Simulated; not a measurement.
Starting structure of a cell relaxation (symmetry kept):

```cif
data_structure
_symmetry_space_group_name_H-M 'I4/mmm'
_symmetry_Int_Tables_number 139
_cell_length_a 3.8610
_cell_length_b 3.8610
_cell_length_c 7.8240
_cell_angle_alpha 90.000
_cell_angle_beta 90.000
_cell_angle_gamma 90.000
_cell_volume 116.63
loop_
_atom_site_label
_atom_site_type_symbol
_atom_site_symmetry_multiplicity
_atom_site_Wyckoff_symbol
_atom_site_fract_x
_atom_site_fract_y
_atom_site_fract_z
_atom_site_occupancy
V1 V 2 a 0.00000 0.00000 0.00000 1
Pt1 Pt 2 b 0.50000 0.50000 0.00000 1
Pt2 Pt 4 d 0.00000 0.50000 0.25000 1
```

Level of theory: DFT PBE, scalar-relativistic, plane waves, PAW.

Settings: cutoff 420 eV, Γ-centred mesh 16×16×16 on the computed 4-atom cell, Gaussian smearing of 0.10 eV; collinear spin from starting moments 0.64 0 0 0 μB.

Task: What does it relax to?

Result: The volume goes up by 0.39 Å³/atom to 14.97 Å³/atom, and the energy falls by 8.2 meV/atom. The cell ends with a moment of 0.65 μB (only this magnetic start was tried). Final structure:
```yaml
crystal:
  lattice:
    - [-1.94308, 1.94308, 3.96443]
    - [1.94308, -1.94308, 3.96443]
    - [1.94308, 1.94308, -3.96443]
  atoms:
    - { symbol: V, position: [0.00000, 0.00000, 0.00000] }
    - { symbol: Pt, position: [0.50000, 0.50000, 0.00000] }
    - { symbol: Pt, position: [0.75000, 0.25000, 0.50000] }
    - { symbol: Pt, position: [0.25000, 0.75000, 0.50000] }
```

Course of the relaxation (steps run on the plane waves of an earlier cell, and the basis is chosen afresh near the end, so energy and pressure can step there; trial steps that raised the energy were taken back; energies are free energies):

| step | E − E_final (meV/atom) | P (GPa) | V (Å³/atom) |
| --- | --- | --- | --- |
| 1 | 8.2 | 6.80 | 14.58 |
| 2 | 13.8 | -7.71 | 15.50 |
| 3 | 0.2 | -0.31 | 14.99 |
| 4 | 0.2 | -0.03 | 14.97 |
| 5 | 0.2 | 0.00 | 14.97 |
| 6 | 0.0 | -0.01 | 14.97 |

Spin-orbit coupling is left out, which matters for the bands of heavy elements.

Cost: 1 run of about 8.5 core-minutes, on Intel Xeon Platinum 8488C (Sapphire Rapids) (shared hosts).